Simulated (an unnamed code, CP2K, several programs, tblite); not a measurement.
Energy against volume for CaCd₂As₂ (started from an entry of an open crystallographic database), at fixed shape and fractional coordinates, computed by several methods (PBE and r2SCAN, where shown, with plane waves in the unnamed code); the cell shown is that of r2SCAN. With free coordinates or axes held, a curve is too stiff, and on another method's shape its minimum isn't the method's own volume. The symmetry is P-3m1 (No. 164, trigonal); conventional cell a = 4.409 Å, c = 7.192 Å, 24.21 Å³ an atom. Ca has 6 As at 3.06 Å; Cd has 4 As at 2.71–2.85 Å; As has 4 Cd at 2.71–2.85 Å and 3 Ca at 3.06 Å. (Simulation; spin polarisation is off.) Energies count from each curve's lowest point; fits are third-order Birch-Murnaghan.

```
CELL_PARAMETERS angstrom
4.40883 0.00000 0.00000
-2.20442 3.81816 0.00000
0.00000 0.00000 7.19209
ATOMIC_POSITIONS crystal
Ca 0.00000 0.00000 0.00000
Cd 0.33333 0.66667 0.63364
Cd 0.66667 0.33333 0.36636
As 0.33333 0.66667 0.23736
As 0.66667 0.33333 0.76264
```

GFN1-xTB (tblite), on the shape of the cell shown, as a cluster of 90 atoms at the zone centre:
```
V (Å³/atom)  E (meV/atom)
     21.308        145.02
     22.761         89.24
     24.214         44.76
     25.667         13.53
     27.119          0.00
```
This method gives a far smaller gap than DFT, or none.
The lowest point is an end point, so the minimum isn't bracketed.

Task: PBE/DZVP (CP2K), on the shape of the cell shown, gives
```csv
V (Å³/atom),E (meV/atom)
21.308,128.74
22.761,42.32
24.214,3.86
25.667,0.00
27.119,20.99
```
What equilibrium volume and bulk modulus follow?

Result: V₀ = 25.12 Å³ an atom and B₀ = 53 GPa.

GFN2-xTB (tblite), on the shape of the cell shown, as a cluster of 90 atoms at the zone centre:
```
V (Å³/atom)  E (meV/atom)
     21.308        130.21
     22.761         75.57
     24.214         44.28
     25.667          2.96
     27.119          0.00
```
This method gives a far smaller gap than DFT, or none.
The lowest point is an end point, so the minimum isn't bracketed.

PBE/SZV (CP2K), on the shape of the cell shown:
```
V (Å³/atom)  E (meV/atom)
     21.308        261.07
     22.761        119.30
     24.214         39.14
     25.667          3.56
     27.119          0.00
```
The lowest point is an end point, so the minimum isn't bracketed.

light PBE (260 eV, its own mesh), on the shape of the cell shown:
```
V (Å³/atom)  E (meV/atom)
     22.277         49.21
     23.245         16.76
     24.214          3.98
     25.182          4.19
     26.151          0.00
     27.119         21.50
```
The points scatter about a smooth fit, as a low cutoff and a light mesh can make them, so no fit is quoted.

The runs are scalar-relativistic, without spin-orbit coupling.

Wall times, where recorded: PBE single point in the unnamed code (6 runs, 5 atoms), 1.2 to 1.8 s each on 2 threads. They ran on Arm Neoverse V2. The hosts were shared, and the unnamed code was a development build.
